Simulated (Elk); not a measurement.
Files that Elk wrote for GdIn, in atomic units. Method: DFT, PBE, all-electron APW+lo, Dirac cores, scalar-relativistic bands (Elk 11.2.3 with local patches).

```xyz
2
Lattice="3.8300 0.0000 0.0000 0.0000 3.8300 0.0000 0.0000 0.0000 3.8300" Properties=species:S:1:pos:R:3 pbc="T T T"
Gd    0.0000    0.0000    0.0000
In    1.9150    1.9150    1.9150
```

The cell comes from COD entry 2310167, which wasn't checked; take it as a given geometry.

Settings: a Γ-centred 9×9×9 k mesh, Fermi–Dirac smearing of 0.0816 eV, R·Kmax = 8 on the mean sphere radius, lmax = 10, spin-polarised from start moments Gd1 up, ending with a cell moment of 7.15 μB; no run of a second program bears this one out, and levels, gaps and moments can depend on Elk's basis and start.

Semilocal functionals without a Hubbard term describe localised f shells poorly; where the shell is localised, the real material differs.

LSJ.OUT

```
Expectation values are computed only over the muffin-tin
Species : 1 (Gd)
 atom : 1
  L :  -0.3511390234E-17  0.1890527724E-17 -0.8312040191E-16
  S :    0.000000000       0.000000000       3.479842445    
  J :  -0.3511390234E-17  0.1890527724E-17   3.479842445    
Species : 2 (In)
 atom : 1
  L :   0.3210247819E-18  0.1032066698E-17  0.1110218789E-14
  S :    0.000000000       0.000000000     -0.1487474708E-01
  J :   0.3210247819E-18  0.1032066698E-17 -0.1487474708E-01
```

LINENGY.OUT

```
Species : 1 (Gd), atom : 1
 APW functions :
  l = 0, energy derivative = 0 :   0.1500000000    
  l = 1, energy derivative = 0 :   0.1500000000    
  l = 2, energy derivative = 0 :   0.1500000000    
  l = 3, energy derivative = 0 :   0.1500000000    
  l = 4, energy derivative = 0 :   0.1500000000    
  l = 5, energy derivative = 0 :   0.1500000000    
  l = 6, energy derivative = 0 :   0.1500000000    
  l = 7, energy derivative = 0 :   0.1500000000    
  l = 8, energy derivative = 0 :   0.1500000000    
  l = 9, energy derivative = 0 :   0.1500000000    
  l = 10, energy derivative = 0 :   0.1500000000    
 local-orbital functions :
  l.o. = 1, l = 0, energy derivative = 0 :   0.1500000000    
  l.o. = 1, l = 0, energy derivative = 1 :   0.1500000000    
  l.o. = 2, l = 1, energy derivative = 0 :   0.1500000000    
  l.o. = 2, l = 1, energy derivative = 1 :   0.1500000000    
  l.o. = 3, l = 2, energy derivative = 0 :   0.1500000000    
  l.o. = 3, l = 2, energy derivative = 1 :   0.1500000000    
  l.o. = 4, l = 3, energy derivative = 0 :   0.1500000000    
  l.o. = 4, l = 3, energy derivative = 1 :   0.1500000000    
  l.o. = 5, l = 3, energy derivative = 0 :   0.1500000000    
  l.o. = 5, l = 3, energy derivative = 0 :   0.1777681615    
  l.o. = 6, l = 0, energy derivative = 0 :   0.1500000000    
  l.o. = 6, l = 0, energy derivative = 0 :   -1.350105110    
  l.o. = 7, l = 1, energy derivative = 0 :   0.1500000000    
  l.o. = 7, l = 1, energy derivative = 0 :  -0.5238652825    
  l.o. = 8, l = 3, energy derivative = 0 :   0.1500000000    
  l.o. = 8, l = 3, energy derivative = 1 :   0.1500000000    
  l.o. = 8, l = 3, energy derivative = 2 :   0.1500000000    
Species : 2 (In), atom : 1
 APW functions :
  l = 0, energy derivative = 0 :   0.1500000000    
  l = 1, energy derivative = 0 :   0.1500000000    
  l = 2, energy derivative = 0 :   0.1500000000    
  l = 3, energy derivative = 0 :   0.1500000000    
  l = 4, energy derivative = 0 :   0.1500000000    
  l = 5, energy derivative = 0 :   0.1500000000    
  l = 6, energy derivative = 0 :   0.1500000000    
  l = 7, energy derivative = 0 :   0.1500000000    
  l = 8, energy derivative = 0 :   0.1500000000    
  l = 9, energy derivative = 0 :   0.1500000000    
  l = 10, energy derivative = 0 :   0.1500000000    
 local-orbital functions :
  l.o. = 1, l = 0, energy derivative = 0 :   0.1500000000    
  l.o. = 1, l = 0, energy derivative = 1 :   0.1500000000    
  l.o. = 2, l = 1, energy derivative = 0 :   0.1500000000    
  l.o. = 2, l = 1, energy derivative = 1 :   0.1500000000    
  l.o. = 3, l = 2, energy derivative = 0 :   0.1500000000    
  l.o. = 3, l = 2, energy derivative = 1 :   0.1500000000    
  l.o. = 4, l = 1, energy derivative = 0 :   0.1500000000    
  l.o. = 4, l = 1, energy derivative = 0 :   -2.454702240    
  l.o. = 5, l = 2, energy derivative = 0 :   0.1500000000    
  l.o. = 5, l = 2, energy derivative = 0 :  -0.2648561822
```

EVALCORE.OUT

```
Species :    1 (Gd), atom :    1
 n =  1, l =  0, k =  1 :   -1838.903076    
 n =  2, l =  0, k =  1 :   -303.0573053    
 n =  2, l =  1, k =  1 :   -287.7189262    
 n =  2, l =  1, k =  2 :   -262.1446740    
 n =  3, l =  0, k =  1 :   -66.78995930    
 n =  3, l =  1, k =  1 :   -60.14858657    
 n =  3, l =  1, k =  2 :   -54.90187335    
 n =  3, l =  2, k =  2 :   -43.44500163    
 n =  3, l =  2, k =  3 :   -42.30197505    
 n =  4, l =  0, k =  1 :   -13.04890937    
 n =  4, l =  1, k =  1 :   -10.46397759    
 n =  4, l =  1, k =  2 :   -9.297204515    
 n =  4, l =  2, k =  2 :   -5.041669206    
 n =  4, l =  2, k =  3 :   -4.830871673    
Species :    2 (In), atom :    1
 n =  1, l =  0, k =  1 :   -1018.916764    
 n =  2, l =  0, k =  1 :   -152.1742849    
 n =  2, l =  1, k =  1 :   -141.8804100    
 n =  2, l =  1, k =  2 :   -134.1304069    
 n =  3, l =  0, k =  1 :   -28.54535341    
 n =  3, l =  1, k =  1 :   -24.39203165    
 n =  3, l =  1, k =  2 :   -22.99203453    
 n =  3, l =  2, k =  2 :   -15.64893385    
 n =  3, l =  2, k =  3 :   -15.36208698    
 n =  4, l =  0, k =  1 :   -3.981084286
```

Q: The reference level, the Fermi level, lies at 0.25228 Ha. How far below it, in eV, is the 4d3/2 level of the first atom?

A: 144.06 eV.

Run time: the Elk run behind this (2 atoms in its input) took 2.3 min on one thread (processor not recorded).
